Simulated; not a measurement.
Crystal: KFeN.

```
Fe K N
1.0
     1.54084    0.88960    5.51026
    -1.54084    0.88960    5.51026
     0.00000   -1.77921    5.51026
Fe K N
1 1 1
Direct
  0.53582 0.53582 0.53582
  0.02897 0.02897 0.02897
  0.22726 0.22726 0.22726
```

The cell comes from a database or a generator and needn't be the stable form of this composition.

Base run:

| Property | Result |
| --- | --- |
| Program | unnamed code |
| Functional | PBE |
| Potentials or basis | built-in PAW |
| Cutoff | 420 eV (not typed: the program's choice for these potentials) |
| k mesh | 10 × 10 × 10 |
| Occupations | fermi-dirac, width 0.05 eV |
| Spin | collinear spin, ferromagnetic start |
| Starting moments | [3.0, 0.0, 0.0] μB |
| Hubbard terms | Fe d U = 4 eV |

Its results: band gap on the k mesh none (metal or under the smearing width); pressure 17.6 GPa; net moment 3.04 μB per cell; site moments Fe +2.59; K -0.01; N +0.03 μB; largest force 1.006 eV/Å.

Task: The run is repeated on the same cell with these changes: hubbard terms from Fe d U = 4 eV to Fe d U = 5 eV. What comes out?

Result: Band gap on the k mesh none (metal or under the smearing width); pressure 20.6 GPa; net moment 3.25 μB per cell; site moments Fe +2.74; K -0.01; N +0.03 μB; largest force 1.059 eV/Å.

Caveats: the magnetic or orbital state may not be the lowest; a cell with one magnetic atom can't hold antiferromagnetic order, which such compounds often take; forces of over 1 eV/Å show positions far from the minimum, so gaps and moduli don't describe the material at rest.

Timing: of two timed runs behind this (PBE+U band structure; inputs of 3 atoms), the shorter took 22 s of wall time and the longer 3.2 min, on 2 threads of Intel Xeon Platinum 8375C (Ice Lake). Launch command: `dft run input.yaml --threads 2 --pin off --max-ram 5632MiB --backend cpu --events-out ev --progress --plain --runs-dir out`. The hosts were shared, so the times are rough. The program was a development build.
